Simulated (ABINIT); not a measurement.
# GdAg (Pm-3m) in ABINIT: phonons with PBEsol

Aim: the phonons of GdAg with PBEsol.

Program: ABINIT 10.8.3 (patched build). These are calculated values, not measurements. Logs are shortened: lines on timing, memory, paths and dates and some standing lists are left out, and cuts for length are marked. The log counts tension as positive stress, the text compression.

### Step 1. The structure

It takes space group Pm-3m (No. 221, cubic). The conventional cell has a = 3.653 Å, b = 3.653 Å, c = 3.653 Å, α = 90.00°, β = 90.00°, γ = 90.00°. Gd (site symmetry m-3m) is surrounded by 8 Ag at 3.16 Å. Ag (site symmetry m-3m) has 8 Gd at 3.16 Å as nearest neighbours.

### Step 2. Phonons, PBEsol, collinear spin, ferromagnetic start

Contents of run.abi:

```
# Datasets
ndtset 2

# Pseudopotentials
pp_dirpath "./"
pseudos "Gd.GGA_PBE-JTH.xml, Ag.GGA_PBE-JTH.xml"

# Structure
acell 3*1.0 Angstrom
rprim
     3.6530000000     0.0000000000     0.0000000000
     0.0000000000     3.6530000000     0.0000000000
     0.0000000000     0.0000000000     3.6530000000
ntypat 2
znucl 64 47
natom 2
typat 1 2
xred
            1/2            1/2            1/2
            0.0            0.0            0.0

# Plane-wave basis
ecut 15.0
pawecutdg 30.0
pawxcdev 0

# k points
ngkpt 8 8 8
nshiftk 1
shiftk 0.0 0.0 0.0

# Exchange and correlation
ixc -116133

# Bands and occupations
nband 28
occopt 6
tsmear 0.136 eV

# Spin
nsppol 2
spinat
     0.0000000000     0.0000000000     7.0000000000
     0.0000000000     0.0000000000     0.0000000000

# SCF cycle
nstep 80

# Output
prteig 0
prtebands 0
prtwf 0
prtden 0
prtpot 0

# Dataset 1: ground state
kptopt1 1
tolvrs1 1.0e-11
prtwf1 1
tolwfr1 1.0e-14
nbdbuf1 4
nline1 6

# Dataset 2: response at q = 0 to atomic displacements
rfphon2 1
rfatpol2 1 2
rfdir2 1 1 1
getwfk2 1
kptopt2 2
nqpt2 1
qpt2 0.0 0.0 0.0
tolvrs2 1.0e-9
```

Contents of mrgddb.in:

```
merged_DDB
GdAg
2
runo_DS1_DDB
runo_DS2_DDB
```

Contents of anaddb.abi:

```
ddb_filepath "merged_DDB"
output_file "anaddb.abo"
outdata_prefix "ana"
asr 2
chneut 0
dipdip 0
dieflag 0
enunit 0
eivec 1
nph1l 1
qph1l 0.0 0.0 0.0 1.0
```

Potentials or basis: JTH PAW PBE v2.0.

Launch:

```bash
$ abinit run.abi > log 2>&1
$ mrgddb < mrgddb.in > mrgddb.log 2>&1
$ anaddb anaddb.abi > anaddb.log 2>&1
```

run.abo:

```text
.Version 10.8.3 of ABINIT
 DATASET    1 : space group Pm -3 m (#221); Bravais cP (primitive cubic)
================================================================================
 Values of the parameters that define the memory need for DATASET  1.
     intxc =       0    ionmov =       0      iscf =      17    lmnmax =      32
     lnmax =       8     mgfft =      27  mpssoang =       4    mqgrid =    3001
     natom =       2  nloc_mem =       2    nspden =       2   nspinor =       1
    nsppol =       2      nsym =      48    n1xccc =       1    ntypat =       2
    occopt =       6   xclevel =       2
       mpw =         932          nfft =       19683          nkpt =          35
 PAW method is used; the additional fine FFT grid is defined by:
   mgfftf=        36    nfftf =     46656
================================================================================
================================================================================

 DATASET    2 : space group Pm -3 m (#221); Bravais cP (primitive cubic)
================================================================================
 Values of the parameters that define the memory need for DATASET  2 (RF).
     intxc =       0      iscf =       7    lmnmax =      32     lnmax =       8
     mgfft =      27  mpssoang =       4    mqgrid =    3001     natom =       2
  nloc_mem =       2    nspden =       2   nspinor =       1    nsppol =       2
      nsym =      48    n1xccc =       1    ntypat =       2    occopt =       6
   xclevel =       2
      nfft =       19683          nkpt =         260
================================================================================
================================================================================

--------------------------------------------------------------------------------
------------- Echo of variables that govern the present computation ------------
--------------------------------------------------------------------------------
 -outvars: echo values of preprocessed input variables --------
            acell      1.8897261259E+00  1.8897261259E+00  1.8897261259E+00 Bohr
              amu      1.57250000E+02  1.07868200E+02
             ecut      1.50000000E+01 Hartree
           getwfk1          0
           getwfk2          1
             iscf1         17
             iscf2          7
                       outvar_i_n : Printing only first  50 k-points.
              ixc     -116133
           jdtset        1    2
                       outvar_i_n : Printing only first  50 k-points.
           kptopt1          1
           kptopt2          2
         kptrlatt        8    0    0      0    8    0      0    0    8
          kptrlen      5.52253563E+01
            natom           2
[... 732 lines left out ...]
 ETOT 15   1.2190638585391     -4.275E-11 8.873E-07 6.524E-09 4.721E-07 4.420E-07
 ETOT 16   1.2190638585302     -8.868E-12 6.681E-08 1.415E-09 1.657E-06 1.215E-06
 ETOT 17   1.2190638585311      9.095E-13 1.168E-07 1.387E-09 1.407E-06 2.985E-07
 ETOT 18   1.2190638585382      7.049E-12 8.779E-09 7.536E-11 7.994E-07 6.071E-07

 At SCF step   18       vres2   =  7.54E-11 < tolvrs=  1.00E-09 =>converged.
 Integrated electronic and magnetization densities in atomic spheres:
 ------------------------------------------------------------------------------------------------------------
 Radius=ratsph(iatom), smearing ratsm=  0.0000. Diff(up-dn)=approximate z local magnetic moment.
    Atom    Radius    up_density   dn_density  Total(up+dn)  Diff(up-dn)
    1 Gd   2.51209     0.000000    -0.000000     -0.000000     0.000001
    2 Ag   2.51516    -0.000000     0.000000      0.000000    -0.000000
 ------------------------------------------------------------------------------------------------------------
  Sum:                 0.000000    -0.000000      0.000000     0.000000
 Total magnetization (from the atomic spheres):                0.000000
 Total magnetization (exact up - dn):                          0.000001

================================================================================

 ----iterations are completed or convergence reached----

 Mean square residual over all n,k,spin=   22.513E-13; max=  87.788E-10

 2DEtotal=    0.1219063859E+01 Ha. Also 2DEtotal=    0.331724175132E+02 eV
    (2DErelax=   -1.3113696748E+03 Ha. 2DEnonrelax=    1.3125887387E+03 Ha)
    (  non-var. 2DEtotal :    1.2190771609E+00 Ha)

================================================================================

 ---- first-order wavefunction calculations are completed ----

 ==> Compute Derivative Database <==

  Dynamical matrix, in cartesian coordinates,
   if specified in the inputs, asr has been imposed
     j1       j2             matrix element
  dir pert dir pert     real part    imaginary part

   1    1   1    1         0.0253865670         0.0000000000
   1    1   1    2        -0.0253865670         0.0000000000

   2    1   2    1         0.0253865670         0.0000000000
   2    1   2    2        -0.0253865670         0.0000000000
[... 10 lines left out ...]
   3    2   3    1        -0.0253865637         0.0000000000
   3    2   3    2         0.0253865637         0.0000000000

  Phonon wavevector (reduced coordinates) :  0.00000  0.00000  0.00000
 Phonon energies in Hartree :
   0.000000E+00  0.000000E+00  0.000000E+00  4.665516E-04  4.665516E-04
   4.665516E-04
 Phonon frequencies in cm-1    :
   0.000000E+00  0.000000E+00  0.000000E+00  1.023962E+02  1.023962E+02
   1.023962E+02

== END DATASET(S) ==============================================================
================================================================================

 -outvars: echo values of variables after computation  --------
            acell      1.8897261259E+00  1.8897261259E+00  1.8897261259E+00 Bohr
           etotal1    -1.5079692402E+02
           etotal2     1.2190638585E+00
            fcart1    -0.0000000000E+00 -0.0000000000E+00 -0.0000000000E+00
                      -0.0000000000E+00 -0.0000000000E+00 -0.0000000000E+00
            fcart2     0.0000000000E+00  0.0000000000E+00  0.0000000000E+00
                       0.0000000000E+00  0.0000000000E+00  0.0000000000E+00
            rprim      3.6530000000E+00  0.0000000000E+00  0.0000000000E+00
                       0.0000000000E+00  3.6530000000E+00  0.0000000000E+00
                       0.0000000000E+00  0.0000000000E+00  3.6530000000E+00
           strten1     8.2244527694E-05  8.2244527694E-05  8.2244527694E-05
                       0.0000000000E+00  0.0000000000E+00  0.0000000000E+00
           strten2     0.0000000000E+00  0.0000000000E+00  0.0000000000E+00
                       0.0000000000E+00  0.0000000000E+00  0.0000000000E+00
           xangst      1.8265000000E+00  1.8265000000E+00  1.8265000000E+00
                       0.0000000000E+00  0.0000000000E+00  0.0000000000E+00
             xred      5.0000000000E-01  5.0000000000E-01  5.0000000000E-01
                       0.0000000000E+00  0.0000000000E+00  0.0000000000E+00
 Calculation completed.
```

Run time: 14 min. Hardware: 1 thread of Arm Neoverse V2, shared host; peak memory 0.8 GiB.

Results:

* Free energy: -4103.3933 eV
* Pressure: -2.4 GPa
* Band gap on the k mesh: none (metal or under the smearing width)
* Net moment: 7.19 μB per cell
* Site moments: Gd +6.99; Ag +0.01 μB
* Highest phonon frequency at Γ: 102 cm⁻¹

Phonon frequencies in cm⁻¹ (negative: imaginary):
```tsv
q point	frequencies
(0.000, 0.000, 0.000)	0 0 0 102 102 102
```

Caveat: this build's spin-polarised response under this functional may be imprecise; the PAW data sets were made with another functional, which shifts forces and pressure a little; spin-orbit coupling is left out, which moves the levels of the heavy elements; without U or exact exchange the f levels are misplaced, which can close gaps and shift moments and volumes. The state reached can hang on the start; a lower one may exist.
